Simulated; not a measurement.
Crystal: SrFeO3.

```
CELL_PARAMETERS angstrom
3.82881 0.00000 0.00000
0.00000 3.82881 0.00000
0.00000 0.00000 3.82881
ATOMIC_POSITIONS crystal
Sr 0.00000 0.00000 0.00000
Fe 0.50000 0.50000 0.50000
O 0.50000 0.50000 0.00000
O 0.50000 0.00000 0.50000
O 0.00000 0.50000 0.50000
```

The cell is a database's computed one.

Base run:

```yaml
Program: an electronic-structure code
Functional: PBEsol
Potentials_or_basis: all-electron LAPW, scalar-relativistic
Cutoff: 416 eV
Density_cutoff: 1664 eV
Basis_error_allowed: 0.002 eV/atom
k_mesh: 7 × 7 × 7
Occupations: fermi-dirac, width 0.05 eV
Spin: collinear spin, ferromagnetic start
Starting_moments: "[0.0, 3.0, 0.0, 0.0, 0.0] μB"
```

Its results: pressure -6.2 GPa; net moment 3.34 μB per cell; site moments Sr +0.01; Fe +2.73; O +0.15 μB.

Question: The run is repeated on the same cell with these changes: functional from PBEsol to LDA. What comes out?

Answer: Pressure -12.7 GPa; net moment 3.23 μB per cell; site moments Sr +0.01; Fe +2.60; O +0.15 μB.

LDA binds more tightly than PBEsol, so the same cell stands under less pressure.

Caveats: a cell with one magnetic atom can't hold antiferromagnetic order, which such compounds often take.

Not every run made on this cell is shown here.

Wall time of the runs with 5 atoms in the input: LDA band structure, 21 s; PBEsol band structure, 23 s. They ran on 4 threads of Arm Neoverse V2. Launch command: `dft run input.yaml --threads 4 --pin off --max-ram 14336MiB --backend cpu --events-out ev --progress --plain --runs-dir out`. This isn't a like-for-like benchmark. The hosts were shared with other jobs. The program was a development build.
